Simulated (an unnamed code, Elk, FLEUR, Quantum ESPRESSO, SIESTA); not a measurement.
## KI: 6 runs at one level of theory

```
CELL_PARAMETERS angstrom
0.00000 3.53277 3.53277
3.53277 0.00000 3.53277
3.53277 3.53277 0.00000
ATOMIC_POSITIONS crystal
I 0.50000 0.50000 0.50000
K 0.00000 0.00000 0.00000
```

Alike in all runs: task band structure; functional LDA; k mesh 7 × 7 × 7; occupations fermi-dirac, width 0.05 eV; no spin polarisation; no spin-orbit coupling. LDA stands for any of its common fits. Pressure is positive in compression and, in plane waves, holds the error of the finite cutoff. Gaps are the smaller of the mesh's and the band path's.

```tsv
program and potentials	plane-wave cutoff (eV)	notes	band gap (eV)	pressure (GPa)
Elk, all-electron APW+lo	-	-	3.61	-
SIESTA, files PseudoDojo sr-lda-0.4.1-standard, DZP (energy shift 0.003 Ry; two zetas on semicore shells; d shell added on K)	-	atomic basis; 8 valence electrons an atom on average	3.76	-1.27
Quantum ESPRESSO, PseudoDojo 0.4.1 SR LDA standard	980	8 valence electrons an atom on average	3.60	-1.32
Quantum ESPRESSO, PseudoDojo 0.4.1 SR LDA stringent	1034	13 valence electrons an atom on average	3.60	-1.33
FLEUR, all-electron, FLAPW	-	-	3.61	-
unnamed code, all-electron LAPW, scalar-relativistic	-	-	3.60	-1.31
```

The band gap spans 3.60 (Quantum ESPRESSO, PseudoDojo 0.4.1 SR LDA standard) to 3.76 eV (SIESTA, files PseudoDojo sr-lda-0.4.1-standard, DZP (energy shift 0.003 Ry; two zetas on semicore shells; d shell added on K)), with all-electron results at 3.60 to 3.61. The pressure spans -1.33 (Quantum ESPRESSO, PseudoDojo 0.4.1 SR LDA stringent) to -1.27 GPa (SIESTA, files PseudoDojo sr-lda-0.4.1-standard, DZP (energy shift 0.003 Ry; two zetas on semicore shells; d shell added on K)), with all-electron results at -1.31. Spin-orbit coupling, left out here, moves the band edges of heavy atoms. Rows in atomic bases carry the error of their basis and grid, which can be large.

The functional is the same throughout but for its coding, so the spread measures potentials, basis and numerics; runs on potential files found faulty are left out.

Wall time of the runs with 2 atoms in the input: LDA band structure in the unnamed code, 7.8 s on one thread. They ran on various Arm Neoverse and Intel Xeon processors. The hosts were shared, and the unnamed code was a development build. The version of Quantum ESPRESSO was 7.5.
